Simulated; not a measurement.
**Choice of functional: Ga**

```xyz
2
Lattice="1.4500 -4.0650 0.0000 1.4500 4.0650 0.0000 0.0000 0.0000 3.1700" Properties=species:S:1:pos:R:3 pbc="T T T"
Ga    1.4500   -2.9837    0.7925
Ga    1.4500    2.9837    2.3775
```

Atoms are numbered in the order listed.

Structure: COD 9012485, as refined from experiment and not relaxed.

One fixed cell is solved with several functionals by all-electron LAPW, scalar-relativistically. A positive pressure means that the functional wants a larger cell.

Numerical set-up: a Γ-centred 15×15×13 k mesh, Fermi–Dirac smearing of 0.05 eV, basis error target 0.25 meV/atom, no spin polarisation.

(1) Order the settings by the pressure that they give at this fixed cell, lowest first.
A. LDA
B. r²SCAN
C. PBEsol
D. PBE

Answers

(1) A (-3.87 GPa), C (-1.98 GPa), B (-1.61 GPa), D (1.57 GPa).

Run times: 4 timed runs behind this (inputs of 2 atoms) took 98 s to 2 min of wall time each, on one thread of Arm Neoverse V2 (where recorded). Some hosts were shared, so the times are rough. The program was a development build.
